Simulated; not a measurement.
# BAs: Fermi surface or band edges

Aim: solve BAs self-consistently, get levels and band slopes on a dense mesh, and map the Fermi surface or, if there is a gap, the valleys at its edges.

Program: an electronic-structure code. Level of theory: DFT PBE, scalar-relativistic, plane waves, PAW; levels and slopes on a dense k mesh at the converged density. These are calculated values, not measurements.

### Step 1. Starting point

It takes space group F-43m (No. 216, cubic). The conventional cell has a = 4.777 Å, b = 4.777 Å, c = 4.777 Å, α = 90.00°, β = 90.00°, γ = 90.00°. B (site symmetry -43m) has 4 As at 2.07 Å as nearest neighbours. As (site symmetry -43m) has 4 B at 2.07 Å as nearest neighbours.

Structure file:

```xyz
2
Lattice="0.0000 2.3885 2.3885 2.3885 0.0000 2.3885 2.3885 2.3885 0.0000" Properties=species:S:1:pos:R:3 pbc="T T T"
B     0.0000    0.0000    0.0000
As    3.5827    3.5827    3.5827
```

The structure comes from the Crystallography Open Database and is not relaxed.

### Step 2. The run

input.yaml

```yaml
crystal:
  lattice:
    - [0.0, 2.3885, 2.3885]
    - [2.3885, 0.0, 2.3885]
    - [2.3885, 2.3885, 0.0]
  atoms:
    - { symbol: B, position: [0.0, 0.0, 0.0] }
    - { symbol: As, position: [0.75, 0.75, 0.75] }
basis:
  ecutwfc: 420
kpoints:
  mp_grid: { grid: [14, 14, 14] }
hamiltonian:
  xc: pbe
scf:
  occupations: { method: gaussian, width: 0.05 }
output:
  forces: true
  eigenvalues: true
  eigenstates:
    nscf_kmesh: { grid: [34, 34, 34] }
    top_band: c6
    de_dk: true
    localisation: true
  stress: true
checkpoint:
  write: ck
  compress: false
  write_wavefunctions: false
  write_every: 100000
```

Run with:

```console
$ dft run input.yaml --threads 1 --pin off --max-ram 3072MiB --backend cpu --events-out ev --progress --plain --runs-dir out
```

What does the calculation give? Wanted: gap; valence top; conduction bottom.

The runs gave:

| quantity | value |
| --- | --- |
| gap | 1.18 eV, indirect |
| valence top | one maximum at Γ, three bands meeting there, with masses along x of 0.22 and 0.23 mₑ |
| conduction bottom | six equivalent minima on the Γ–X line, principal masses 0.21, 0.21 and 1.10 mₑ |

What this shows: The gap is indirect, 1.18 eV at this level of theory (semilocal functionals give gaps that are too small). A measured gap of BAs is 1.82 eV (indirect; 300 K; “Basic Physical Properties of Cubic Boron Arsenide”, 2019, arxiv:1911.11281); the calculated 1.18 eV misses it by -0.64 eV. The geometry is not relaxed, and temperature is missing. Spin-orbit coupling, left out here, would split the bands that meet at an edge and change their masses.

**Sources of the measured values.**

“Basic Physical Properties of Cubic Boron Arsenide”, 2019, arxiv:1911.11281 reports, for a bulk crystal of BAs at 300 K: band gap 1.82 eV (indirect).

Timing: the run behind this (2 atoms in its input) needed 33 s of wall time on one thread of Arm Neoverse V1, with a peak memory of 0.46 GiB. The host was shared with other jobs. The program was a development build.
